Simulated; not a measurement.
# ThCu2P2, one cell by several methods

```
Th Cu P
1.0
     4.02800    0.00000    0.00000
    -2.01400    3.48835    0.00000
     0.00000    0.00000    6.46900
Th Cu P
1 2 2
Direct
  0.00000 0.00000 0.00000
  0.33333 0.66667 0.63700
  0.66667 0.33333 0.36300
  0.33333 0.66667 0.26450
  0.66667 0.33333 0.73550
```

Atom numbers follow the list: Th1, Cu2, Cu3, P4, P5.

The conventional cell has a = 4.028 Å, b = 4.028 Å, c = 6.469 Å, α = 90.00°, β = 90.00°, γ = 120.00°. Th (atom 1) is surrounded by 6 P at 2.89 Å and 6 Cu at 3.30 Å. Cu (atom 2) has 4 P at 2.41 Å as nearest neighbours. P (atom 4) has 4 Cu at 2.41 Å as nearest neighbours.

The cell is COD entry 8103563, as deposited and not checked against the literature; nothing was relaxed.

No spin–orbit coupling, which matters for the heavy atoms here.

Levels of theory: DFT, PBE, PAW with the program's default frozen-core files, scalar-relativistic; DFT, PBE, all-electron PAW with datasets made for the crystal, scalar-relativistic; DFT, PBE, all-electron LAPW, scalar-relativistic.

For PAW: a Γ-centred 10×10×6 k mesh, Fermi–Dirac smearing of 0.05 eV, cutoff 420 eV, no spin polarisation. The crystal-made all-electron datasets (AE datasets) take a cutoff of 280 eV at this cell. LAPW targets a basis error of 0.5 meV/atom. The runs share mesh, smearing and spin set-up. Plane-wave (PAW) pressures include the program's estimate of the Pulay term.

Stress and pressure are positive in compression.

Levels count from the top of the valence band.

```
                      quantity     PAW  AE datasets    LAPW
                pressure (GPa)    0.27         0.29    0.29
               stress xx (GPa)    0.16         0.18    0.18
               stress zz (GPa)    0.50         0.52    0.52
        force on Cu2, z (eV/Å)   0.011        0.010   0.010
         force on P4, z (eV/Å)   0.213        0.215   0.215
                 band gap (eV)   0.200        0.201   0.201
highest filled level at Γ (eV)   0.000        0.000   0.000
  lowest empty level at Γ (eV)   1.169        1.171   1.171
highest filled level at A (eV)  -0.502       -0.502  -0.502
  lowest empty level at A (eV)   0.989        0.991   0.991
highest filled level at K (eV)  -0.578       -0.577  -0.577
  lowest empty level at K (eV)   1.336        1.338   1.338
```

Time and hardware: 3 timed runs behind this (inputs of 5 atoms) needed 35 s to 2.1 min of wall time each, on 2 threads (processor not recorded). The program was a development build.
